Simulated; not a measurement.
Sn2Pt:

```
Pt Sn
1.0
     0.00000    3.21250    3.21250
     3.21250    0.00000    3.21250
     3.21250    3.21250    0.00000
Pt Sn
1 2
Direct
  0.00000 0.00000 0.00000
  0.75000 0.75000 0.75000
  0.25000 0.25000 0.25000
```

Base run:

```yaml
Program: an electronic-structure code
Functional: r2SCAN
Potentials_or_basis: all-electron LAPW, scalar-relativistic
Cutoff: 245 eV (chosen from the basis error)
Basis_error_allowed: 0.002 eV/atom
k_mesh: 7 × 7 × 7
Occupations: fermi-dirac, width 0.05 eV
Spin: no spin polarisation
```

Its results: pressure 3.2 GPa.

Q: After a change of settings the same cell gave: pressure 1.7 GPa. Which change was it?
A. functional from r2SCAN to LDA
B. functional from r2SCAN to PBEsol; potentials or basis from all-electron LAPW, scalar-relativistic to all-electron LAPW, non-relativistic
C. functional from r2SCAN to PBEsol

A: C.

The runs don't all hold the same shells in valence.

Run times: 6 timed runs behind this (inputs of 3 atoms) took 11 to 20 s of wall time each (median 17 s), on 2 threads of Arm Neoverse V1 or Arm Neoverse V2. The hosts were shared with other jobs. The program was a development build.
